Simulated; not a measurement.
# C2S9N2: consecutive steps of a trajectory

Theory: DFT PBE+D3(BJ), scalar-relativistic, plane waves, PAW. Settings: plane waves to 420 eV, k-mesh 1×2×1 (shifted by 0.0, 0.5, 0.0 steps), Fermi–Dirac smearing 0.13 eV. The mesh is coarse. No spin polarisation.

26 atoms, starting at 1.04 times the perfect crystal's volume (space group P2_1); Langevin thermostat at 1500 K (friction 0.02 fs⁻¹), fixed cell; 184 steps of 2 fs. The run is short and not equilibrated.

Positions in Å, velocities in 0.01 Å/fs, forces in eV/Å; dE is the potential energy from the first frame shown.

```xyz
26
Lattice="8.4607 0.0000 0.1132 0.0000 5.9627 0.0000 -2.5850 0.0000 11.9716" Properties=species:S:1:pos:R:3:v100:R:3:forces:R:3 pbc="T T T" time_fs=122.00 dE_eV=0.0000 T_K=1317
C     1.6388    5.3978    9.2740    1.2558   -0.8753    0.1375   -1.3740    1.2201   -1.3283
C     3.6931    2.1681    3.4672   -1.6674   -0.7812    1.4120   -1.2435   -4.5358   -1.7262
C     4.2287    2.5411    6.7965   -0.7199   -0.8808    1.0880    0.3050   -4.0157   -0.8691
C     0.6084    5.8574    6.4430    1.5182   -0.1711    0.7102    1.4750    3.0346   -0.9566
S     1.7310    3.6892    9.3503   -0.1917    1.4030   -0.3935   -0.0156    0.8447    0.3271
S     3.4628    0.4758    3.0985   -0.2220   -0.8757    1.0551   -0.3711    0.3077   -0.2704
S     1.5997    3.1193   11.5048   -0.5046    0.6967    0.2438   -0.3511    0.0757   -1.1593
S     3.7626    6.1628    1.0390   -1.3828   -0.6448    0.1708   -1.4045    0.1861    0.1667
S     3.4795    3.0513   11.9084   -0.1096   -0.2100   -0.5702    1.5603   -0.4253    0.6027
S     1.6840    6.2309    0.1541   -0.1651   -0.9030   -0.9027    0.8131   -1.0308    0.8256
S     4.8822    0.9677   11.4562    0.0852    0.4248   -0.1339   -0.6846    0.1728   -1.0369
S     0.6028    4.1865    0.2174    0.2849   -0.3176    0.3172    0.7991    0.5115    0.7415
S     5.2946    0.7388    9.3958    0.0516    0.3027   -0.6565    0.4300    1.1923    1.5372
S     0.3578    3.4908    2.1829    0.5483    0.9659    0.0582    0.1345    1.8398   -0.7948
S    -1.3017    1.7660    8.9166   -0.5460   -0.2817    0.9122   -0.7498    0.5522    0.0456
S     7.4189    5.0422    3.2293   -0.7837    0.0094    0.6900   -0.7179   -1.9522   -0.3386
S    -1.4439    3.9219    8.7729   -0.1016   -0.0933   -0.7634   -1.3457   -1.3914   -0.6707
S     7.5283    0.9362    2.6393    0.6363   -0.4845   -0.0391    0.9100   -0.0388    0.9564
S     6.2815    4.2110    6.8860    0.5870   -0.4730   -0.1991    1.4085    0.6407    0.3332
S    -0.6293    1.6247    4.7333   -0.0583   -0.1560   -1.0745   -0.5361    1.2075   -0.2865
S     4.2681    4.2801    6.5603    0.8472   -0.7876    0.2796   -0.5372   -1.6079    1.2884
S     0.9925    1.5680    6.0196   -1.4081   -0.3279    0.3230   -0.7745   -1.4746   -0.1601
N     1.2884    0.4878    8.7975    0.3009   -0.0491   -0.3437    1.5730   -2.1444    1.8035
N     4.3454    3.0373    3.7985   -0.0205   -0.1030   -0.0606    1.7554    3.8270    0.9856
N     4.3812    1.3196    6.8064    1.0487    0.2670    0.5142   -0.9300    5.1277   -0.1043
N     0.4033    4.7246    6.4273   -0.6434   -0.4991   -0.7571   -0.1284   -2.1240    0.0882
26
Lattice="8.4607 0.0000 0.1132 0.0000 5.9627 0.0000 -2.5850 0.0000 11.9716" Properties=species:S:1:pos:R:3:v100:R:3:forces:R:3 pbc="T T T" time_fs=124.00 dE_eV=-0.2715 T_K=1404
C     1.6624    5.3855    9.2724    1.0643   -0.2350   -0.3188   -1.8054    2.7111   -1.6600
C     3.6505    2.1491    3.4892   -2.3881   -0.8491    0.8758    1.2996   -1.1760   -0.5402
C     4.2124    2.5187    6.8139   -0.9041   -1.1691    0.6389    0.3558   -1.7403   -0.9744
C     0.6407    5.8620    6.4521    1.6373    0.3948    0.1922    0.5650    0.0705   -1.0037
S     1.7268    3.7167    9.3412   -0.2199    1.3267   -0.5109    0.0899   -0.0573    0.3856
S     3.4569    0.4598    3.1203   -0.3746   -0.7275    1.1152   -0.4790    0.2087   -0.3561
S     1.5861    3.1343   11.5055   -0.8488    0.8029   -0.1727   -0.1166    0.0408   -1.1173
S     3.7359    6.1510    1.0427   -1.2830   -0.5302    0.2068   -1.3513    0.2075    0.2070
S     3.4768    3.0470   11.8943   -0.1619   -0.2170   -0.8344    1.3706   -0.4128    0.5652
S     1.6839    6.2119    0.1366    0.1623   -0.9996   -0.8490    0.8734   -0.9507    0.9055
S     4.8835    0.9773   11.4514    0.0438    0.5349   -0.3441   -0.7669    0.1662   -1.0325
S     0.6081    4.1801    0.2245    0.2430   -0.3244    0.3910    0.7259    0.4802    0.6340
S     5.2958    0.7408    9.3845    0.0700   -0.1030   -0.4618    0.3856    1.1764    1.6298
S     0.3695    3.5103    2.1812    0.6167    0.9784   -0.2170    0.0863    1.7338   -0.6423
S    -1.3150    1.7606    8.9357   -0.7745   -0.2605    0.9940   -0.6212    0.5210   -0.0486
S     7.4042    5.0436    3.2431   -0.6854    0.1252    0.6920   -0.6562   -2.0784   -0.4306
S    -1.4471    3.9226    8.7570   -0.2236    0.1730   -0.8224   -1.3043   -1.3456   -0.5299
S     7.5403    0.9269    2.6410    0.5634   -0.4450    0.2042    0.8974    0.0950    0.8914
S     6.2968    4.2021    6.8844    0.9415   -0.4216    0.0322    1.3528    0.5887    0.2226
S    -0.6297    1.6213    4.7121    0.0172   -0.1863   -1.0496   -0.5898    1.1510   -0.1736
S     4.2844    4.2649    6.5688    0.7773   -0.7291    0.5696   -0.6931   -1.6141    1.2968
S     0.9665    1.5614    6.0246   -1.1870   -0.3173    0.1781   -0.4368   -1.0753   -0.1844
N     1.2977    0.4845    8.7963    0.6457   -0.3146    0.2443    1.8520   -2.7265    2.0484
N     4.3472    3.0421    3.7980    0.0367    0.3553   -0.0721   -0.7128    0.5673   -0.2062
N     4.4023    1.3317    6.8160    1.0656    0.7928    0.4509   -0.8489    2.9256   -0.0549
N     0.3883    4.7126    6.4118   -0.8098   -0.5147   -0.7931    0.5278    0.5330    0.1684
26
Lattice="8.4607 0.0000 0.1132 0.0000 5.9627 0.0000 -2.5850 0.0000 11.9716" Properties=species:S:1:pos:R:3:v100:R:3:forces:R:3 pbc="T T T" time_fs=126.00 dE_eV=-0.2671 T_K=1376
C     1.6814    5.3797    9.2615    0.8539   -0.3460   -0.7429   -1.6914    2.7458   -1.2478
C     3.6033    2.1329    3.5061   -2.1470   -0.5379    0.8823    3.6260    1.6375    0.2899
C     4.1997    2.4961    6.8293   -0.3943   -0.8239    0.9007    0.0727    1.5957   -1.0199
C     0.6738    5.8684    6.4518    1.5939    0.0434   -0.2259   -0.4080   -2.4812   -1.0344
S     1.7245    3.7411    9.3337   -0.0123    1.0830   -0.2408    0.1661   -1.0015    0.4204
S     3.4526    0.4442    3.1417   -0.0601   -0.8412    1.0209   -0.5755    0.1579   -0.4549
S     1.5724    3.1497   11.5003   -0.5136    0.7316   -0.3425    0.1614    0.0203   -1.0788
S     3.7116    6.1408    1.0441   -1.1422   -0.4857   -0.0649   -1.3129    0.2167    0.2550
S     3.4774    3.0424   11.8781    0.2091   -0.2463   -0.7954    1.1378   -0.4058    0.5196
S     1.6849    6.1934    0.1216   -0.0628   -0.8442   -0.6508    0.9485   -0.8610    0.9706
S     4.8843    0.9861   11.4440    0.0320    0.3483   -0.3970   -0.8547    0.1711   -0.9866
S     0.6127    4.1744    0.2356    0.2155   -0.2398    0.7219    0.6466    0.4542    0.4590
S     5.2985    0.7399    9.3761    0.1954    0.0145   -0.3834    0.3120    1.1542    1.6841
S     0.3801    3.5308    2.1777    0.4428    1.0677   -0.1295    0.0480    1.6021   -0.4254
S    -1.3317    1.7570    8.9551   -0.8900   -0.0949    0.9423   -0.4442    0.5004   -0.1382
S     7.3898    5.0467    3.2568   -0.7456    0.1831    0.6733   -0.6126   -2.2460   -0.5028
S    -1.4527    3.9265    8.7406   -0.3366    0.2115   -0.8164   -1.2461   -1.3163   -0.3657
S     7.5538    0.9180    2.6462    0.7890   -0.4331    0.3088    0.8862    0.2728    0.8017
S     6.3144    4.1934    6.8837    0.8138   -0.4521   -0.1057    1.2660    0.5435    0.0932
S    -0.6305    1.6157    4.6932   -0.1019   -0.3734   -0.8359   -0.6792    1.1152   -0.0957
S     4.3016    4.2484    6.5831    0.9394   -0.9239    0.8560   -0.8600   -1.5586    1.2566
S     0.9426    1.5521    6.0275   -1.1911   -0.5954    0.1095   -0.0744   -0.5783   -0.2136
N     1.3147    0.4753    8.8084    1.0434   -0.5515    0.9330    1.6120   -1.8352    1.5799
N     4.3490    3.0506    3.7920   -0.0158    0.3113   -0.5836   -2.9682   -2.1768   -1.0161
N     4.4298    1.3520    6.8248    1.7093    1.0074    0.4273   -0.4240   -0.3936   -0.0374
N     0.3710    4.7050    6.3998   -0.8716   -0.0981   -0.4005    1.2679    2.6667    0.2873
26
Lattice="8.4607 0.0000 0.1132 0.0000 5.9627 0.0000 -2.5850 0.0000 11.9716" Properties=species:S:1:pos:R:3:v100:R:3:forces:R:3 pbc="T T T" time_fs=128.00 dE_eV=-0.0649 T_K=1267
C     1.6966    5.3760    9.2413    0.7033   -0.0903   -1.2069   -1.1824    1.8210   -0.3826
C     3.5646    2.1241    3.5205   -1.6221   -0.2443    0.5775    4.8346    2.8621    0.5190
C     4.1904    2.4783    6.8475   -0.5854   -0.6728    0.9153   -0.5679    5.1775   -1.0130
C     0.7066    5.8655    6.4414    1.6335   -0.4255   -0.8045   -1.1051   -3.5859   -0.9882
S     1.7242    3.7645    9.3308   -0.0166    1.2292   -0.0519    0.2240   -2.0563    0.4272
S     3.4489    0.4310    3.1606   -0.3093   -0.4765    0.8727   -0.6424    0.1923   -0.5673
S     1.5599    3.1607   11.4924   -0.7255    0.3755   -0.4457    0.4646    0.0261   -1.0347
S     3.6912    6.1327    1.0404   -0.8991   -0.3275   -0.3096   -1.2954    0.2193    0.3400
S     3.4825    3.0377   11.8630    0.2960   -0.2241   -0.7075    0.8747   -0.4115    0.4632
S     1.6860    6.1748    0.1064    0.1759   -1.0133   -0.8675    1.0332   -0.7585    1.0162
S     4.8829    0.9956   11.4381   -0.1723    0.6031   -0.1859   -0.9287    0.1907   -0.9484
S     0.6161    4.1694    0.2464    0.1186   -0.2628    0.3445    0.5715    0.4391    0.2390
S     5.3012    0.7387    9.3690    0.0692   -0.1318   -0.3268    0.2388    1.1313    1.7342
S     0.3881    3.5523    2.1720    0.3556    1.0830   -0.4324    0.0165    1.4440   -0.1544
S    -1.3461    1.7557    8.9687   -0.5507   -0.0403    0.4136   -0.2830    0.4835   -0.2011
S     7.3734    5.0497    3.2678   -0.8986    0.1086    0.4244   -0.5785   -2.4150   -0.5681
S    -1.4608    3.9306    8.7254   -0.4693    0.1995   -0.6915   -1.1623   -1.2951   -0.1735
S     7.5701    0.9088    2.6518    0.8441   -0.4821    0.2512    0.8744    0.4687    0.7070
S     6.3287    4.1868    6.8838    0.6113   -0.2058    0.1147    1.2497    0.4899   -0.0550
S    -0.6315    1.6093    4.6770   -0.0024   -0.2724   -0.7802   -0.7779    1.0874   -0.0407
S     4.3212    4.2278    6.6007    1.0136   -1.1229    0.9081   -1.1185   -1.3425    1.1738
S     0.9200    1.5401    6.0277   -1.0531   -0.5985   -0.0936    0.2649   -0.1309   -0.2307
N     1.3383    0.4625    8.8253    1.2696   -0.5890    0.6963    0.9982    0.0960    0.6922
N     4.3462    3.0544    3.7798   -0.3449   -0.0190   -0.6465   -4.1265   -3.4185   -1.2264
N     4.4630    1.3763    6.8372    1.6704    1.1639    0.8126    0.3573   -4.1102   -0.0603
N     0.3563    4.7036    6.3888   -0.5588    0.0046   -0.6935    1.7661    3.3953    0.3327
26
Lattice="8.4607 0.0000 0.1132 0.0000 5.9627 0.0000 -2.5850 0.0000 11.9716" Properties=species:S:1:pos:R:3:v100:R:3:forces:R:3 pbc="T T T" time_fs=130.00 dE_eV=0.0071 T_K=1240
C     1.7120    5.3752    9.2195    0.9051   -0.1510   -0.8856   -0.3531   -0.1252    0.7309
C     3.5390    2.1260    3.5323   -0.9538    0.3932    0.5810    4.7134    2.3982    0.2995
C     4.1728    2.4735    6.8647   -1.1896    0.2738    0.8112   -0.8173    6.1330   -0.9684
C     0.7371    5.8500    6.4318    1.4040   -1.0768   -0.1601   -1.2926   -2.9286   -0.9542
S     1.7271    3.7856    9.3294    0.3100    0.8423   -0.0846    0.2633   -3.0892    0.4660
S     3.4422    0.4195    3.1777   -0.3573   -0.6630    0.8286   -0.6697    0.3526   -0.6824
S     1.5447    3.1674   11.4848   -0.7912    0.2957   -0.3226    0.8145    0.0443   -1.0144
S     3.6720    6.1269    1.0332   -1.0195   -0.2578   -0.4082   -1.2844    0.2060    0.4667
S     3.4905    3.0306   11.8516    0.4949   -0.4777   -0.4374    0.5688   -0.4188    0.3858
S     1.6893    6.1534    0.0920    0.1529   -1.1200   -0.5706    1.1059   -0.6255    1.0283
S     4.8777    1.0096   11.4340   -0.3521    0.7978   -0.2247   -0.9865    0.2167   -0.9159
S     0.6197    4.1651    0.2531    0.2442   -0.1659    0.3254    0.5027    0.4122    0.0278
S     5.3016    0.7373    9.3643   -0.0291   -0.0130   -0.1394    0.1848    1.1309    1.7681
S     0.3938    3.5724    2.1647    0.2219    0.9216   -0.2872   -0.0149    1.2718    0.1253
S    -1.3578    1.7563    8.9734   -0.6146    0.1084    0.0594   -0.1629    0.4484   -0.2206
S     7.3546    5.0510    3.2760   -0.9782    0.0105    0.3874   -0.5543   -2.6243   -0.6193
S    -1.4700    3.9332    8.7122   -0.4492    0.0590   -0.6258   -1.0648   -1.2808    0.0275
S     7.5883    0.8953    2.6571    0.9709   -0.8599    0.2810    0.8722    0.7163    0.5954
S     6.3412    4.1817    6.8855    0.6465   -0.3082    0.0505    1.2272    0.4186   -0.2219
S    -0.6320    1.6001    4.6621   -0.0512   -0.6407   -0.7049   -0.8365    1.0613    0.0439
S     4.3389    4.2067    6.6191    0.7448   -0.9831    0.9261   -1.3976   -0.9211    1.0536
S     0.8998    1.5275    6.0283   -0.9615   -0.6532    0.1502    0.5218    0.1068   -0.2197
N     1.3669    0.4483    8.8462    1.5320   -0.6303    1.3114    0.0811    3.0024   -0.4384
N     4.3300    3.0482    3.7655   -1.2671   -0.5789   -0.7692   -3.9853   -3.1009   -1.0068
N     4.4936    1.3941    6.8520    1.4185    0.5325    0.6646    0.7700   -5.3859   -0.0848
N     0.3480    4.7101    6.3780   -0.2709    0.5864   -0.3839    1.7942    2.5808    0.3280
26
Lattice="8.4607 0.0000 0.1132 0.0000 5.9627 0.0000 -2.5850 0.0000 11.9716" Properties=species:S:1:pos:R:3:v100:R:3:forces:R:3 pbc="T T T" time_fs=132.00 dE_eV=-0.0735 T_K=1294
C     1.7280    5.3699    9.1995    0.7492   -0.5239   -1.0478    0.4211   -1.9570    1.5898
C     3.5285    2.1380    3.5400   -0.2296    0.6236    0.1454    3.0814    0.1342   -0.2617
C     4.1482    2.4847    6.8833   -1.1947    0.5947    1.0552    0.0923    3.0278   -0.9200
C     0.7653    5.8233    6.4287    1.4466   -1.3952   -0.1457   -0.8266   -0.4923   -0.9117
S     1.7319    3.8013    9.3279    0.1695    0.7007   -0.0618    0.2877   -4.1533    0.5219
S     3.4368    0.4052    3.1940   -0.1886   -0.7624    0.7996   -0.6551    0.6814   -0.7895
S     1.5271    3.1715   11.4783   -0.9534    0.1067   -0.3201    1.1619    0.0549   -0.9996
S     3.6515    6.1210    1.0256   -1.0253   -0.3264   -0.3436   -1.2548    0.1813    0.6180
S     3.5003    3.0223   11.8444    0.4817   -0.3559   -0.2907    0.2583   -0.4161    0.2913
S     1.6922    6.1341    0.0812    0.1431   -0.8116   -0.5085    1.1490   -0.4899    1.0124
S     4.8721    1.0280   11.4304   -0.2022    1.0402   -0.1410   -1.0398    0.2388   -0.8647
S     0.6229    4.1614    0.2579    0.0731   -0.2144    0.1474    0.4462    0.3700   -0.1325
S     5.2982    0.7377    9.3628   -0.3088    0.0531   -0.0048    0.1621    1.1430    1.7705
S     0.4018    3.5913    2.1612    0.5766    0.9564   -0.0626   -0.0560    1.1229    0.3567
S    -1.3669    1.7576    8.9746   -0.2874    0.0116    0.0567   -0.0916    0.4040   -0.2125
S     7.3359    5.0495    3.2817   -0.8862   -0.1662    0.1842   -0.5302   -2.7914   -0.6705
S    -1.4816    3.9344    8.6996   -0.7029    0.0612   -0.6311   -0.9520   -1.2768    0.2196
S     7.6077    0.8830    2.6664    0.9692   -0.3648    0.6407    0.8872    0.9168    0.4818
S     6.3552    4.1748    6.8861    0.7517   -0.3850   -0.0023    1.1564    0.3524   -0.3819
S    -0.6319    1.5894    4.6491    0.0636   -0.4347   -0.5982   -0.8801    1.0268    0.1696
S     4.3523    4.1867    6.6408    0.5918   -0.9965    1.2336   -1.6105   -0.2827    0.8949
S     0.8808    1.5121    6.0311   -0.9358   -0.8840    0.1363    0.7529    0.1788   -0.1858
N     1.3970    0.4379    8.8758    1.4169   -0.2211    1.5864   -0.7610    5.8236   -1.3161
N     4.2984    3.0362    3.7515   -1.7749   -0.4908   -0.5976   -2.3747   -1.1460   -0.4600
N     4.5259    1.4002    6.8664    1.7540    0.2522    0.7829    0.0024   -2.8217   -0.0741
N     0.3424    4.7246    6.3739   -0.3295    0.6982   -0.0372    1.1735    0.1707    0.2541
```

Task: What is the next frame? The thermostat's random kicks make it one of many possible.

Result:
```xyz
26
Lattice="8.4607 0.0000 0.1132 0.0000 5.9627 0.0000 -2.5850 0.0000 11.9716" Properties=species:S:1:pos:R:3:v100:R:3:forces:R:3 pbc="T T T" time_fs=134.00 dE_eV=0.1108 T_K=1346
C     1.7424    5.3540    9.1793    0.7016   -1.0270   -0.9625    0.5509   -1.5094    1.6204
C     3.5303    2.1508    3.5420    0.1755    0.3528   -0.0036    0.1260   -3.7056   -1.0708
C     4.1299    2.5003    6.9016   -0.5411    0.6627    0.7705    1.3617   -0.7585   -0.8761
C     0.7927    5.7895    6.4266    1.3870   -1.6950   -0.0561    0.2994    3.1412   -0.8210
S     1.7362    3.8122    9.3279    0.2659    0.3470    0.0685    0.2995   -5.4641    0.5829
S     3.4338    0.3887    3.2099   -0.1111   -0.8734    0.7897   -0.6162    1.0607   -0.8783
S     1.5068    3.1780   11.4718   -1.0681    0.5500   -0.3299    1.4945    0.0418   -0.9421
S     3.6300    6.1150    1.0170   -1.1280   -0.2749   -0.5102   -1.1897    0.1390    0.7496
S     3.5124    3.0173   11.8403    0.7168   -0.1498   -0.1173   -0.0496   -0.4140    0.1773
S     1.6977    6.1165    0.0719    0.4055   -0.9418   -0.4254    1.1529   -0.3460    0.9750
S     4.8690    1.0471   11.4266   -0.1163    0.8717   -0.2309   -1.0928    0.2659   -0.8071
S     0.6252    4.1578    0.2604    0.1488   -0.1454    0.0974    0.4009    0.3063   -0.2538
S     5.2909    0.7402    9.3618   -0.4160    0.1986   -0.0987    0.1892    1.1664    1.7684
S     0.4135    3.6096    2.1592    0.5899    0.8741   -0.1265   -0.1163    1.0059    0.5513
S    -1.3716    1.7591    8.9747   -0.1823    0.1446   -0.0430   -0.0897    0.3511   -0.1892
S     7.3170    5.0420    3.2837   -1.0023   -0.5756    0.0144   -0.4496   -2.6994   -0.7793
S    -1.4965    3.9356    8.6886   -0.7861    0.0640   -0.4627   -0.8142   -1.2881    0.4328
S     7.6308    0.8772    2.6759    1.3395   -0.2157    0.3057    0.8816    0.8691    0.4361
S     6.3709    4.1670    6.8878    0.8068   -0.3887    0.1681    1.0485    0.3220   -0.5630
S    -0.6301    1.5792    4.6374    0.1150   -0.5840   -0.5666   -0.9705    0.9712    0.2748
S     4.3624    4.1662    6.6641    0.4142   -1.0280    1.0932   -1.7251    0.4706    0.7137
S     0.8612    1.4950    6.0314   -1.0077   -0.8234   -0.1006    1.0247    0.1414   -0.1197
N     1.4225    0.4343    8.9054    1.1196   -0.0791    1.3734   -0.9320    6.6322   -1.3996
N     4.2562    3.0264    3.7389   -2.2453   -0.2473   -0.6027    0.5263    2.3490    0.3512
N     4.5604    1.4001    6.8807    1.6123   -0.0427    0.6449   -1.1974    0.2826   -0.0418
N     0.3355    4.7410    6.3745   -0.4500    0.7062    0.0925   -0.1130   -3.3312    0.1086
```

Cost: 1 run of about 28 core-minutes (earlier runs that led there not counted), on Arm Neoverse V1 (shared hosts).